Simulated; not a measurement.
**NMR crystallography of AlHO₂: given against relaxed positions**

Start: an entry of the Crystallography Open Database (COD), atoms as given.

Space group Pnma (No. 62); a = 9.4253, b = 2.8452, c = 4.4007 Å.

| site | Wyckoff | site symmetry | x | y | z |
| --- | --- | --- | --- | --- | --- |
| Al | 4c | .m. | 0.8554 | 0.7500 | 0.0448 |
| H | 4c | .m. | 0.0876 | 0.7500 | 0.4095 |
| O9 | 4c | .m. | 0.1988 | 0.7500 | 0.7123 |
| O13 | 4c | .m. | 0.0535 | 0.7500 | 0.1970 |

One atom of each set is listed.

Computed with an electronic-structure code: DFT, PBE, plane waves and PAW (field gradients read without the response of the frozen cores, which leaves them typically 4 to 6 % off), scalar-relativistic, 420 eV cutoff, Γ-centred 3×8×5 k-points, Fermi–Dirac smearing 0.02 eV.

The largest force at the start is 0.56 eV/Å. Relaxing the ions at fixed cell moves them by 0.054 Å at most (atom 10, O) and 0.040 Å rms. End positions:

Al (0.8570, 0.7500, 0.0504)
H (0.0926, 0.7500, 0.4126)
O9 (0.1965, 0.7500, 0.7011)
O13 (0.0552, 0.7500, 0.1964)

| site | moved (Å) | first shell before | first shell after | V_zz before (10²¹ V/m²) | η before |
| --- | --- | --- | --- | --- | --- |
| Al | 0.029 | 6 O at 1.85–1.98 Å | 6 O at 1.86–1.98 Å | 0.82 | 0.95 |
| H | 0.049 | 1 O at 0.99 Å | 1 O at 1.01 Å | 3.08 | 0.02 |
| O9 | 0.054 | 3 Al at 1.85–1.86 Å; also 1 H at 1.70 Å | 3 Al at 1.86–1.87 Å; also 1 H at 1.60 Å | -3.27 | 0.40 |
| O13 | 0.017 | 1 H at 0.99 Å, 3 Al at 1.97–1.98 Å | 1 H at 1.01 Å, 3 Al at 1.97–1.98 Å | 8.70 | 0.10 |

(1) How do the gradients change?

Answers

(1) 

| site | V_zz after | η after | change of V_zz |
| --- | --- | --- | --- |
| Al | -0.72 | 0.93 | – |
| H | 2.37 | 0.02 | -0.71 |
| O9 | -2.97 | 0.53 | +0.30 |
| O13 | 8.06 | 0.13 | -0.64 |

The largest change of V_zz along a kept axis is on H, from 3.08 to 2.37. In per cent, |V_zz| changes by -23 on H, -9 to -7 on O (all sites that start above 0.5, bar those whose gradient vanishes or changes sign or whose main axis turns by over 40°). On Al the largest principal value lies along another axis in the second run, so the two V_zz can't be compared directly. The bond to hydrogen gets longer (H–O from 0.99 to 1.01 Å), and the gradient at hydrogen falls steeply with it.

Before: At this cell the PBE pressure is 7 GPa, so with PBE the cell would grow if it were relaxed.
After: At this cell the principal stresses reach 5 GPa in size with PBE, which can matter for small gradients.

Time and hardware: of two timed runs behind this (inputs of 16 atoms), the shorter needed 3.6 s of wall time and the longer 14 s, on one thread of AMD EPYC 9R45 (Zen 5). Launch command: `dft run input.yaml --threads 1 --pin off --max-ram 3072MiB --backend cpu --events-out ev --progress --plain --runs-dir out`. The hosts were shared, so the times are rough. The program was a development build.
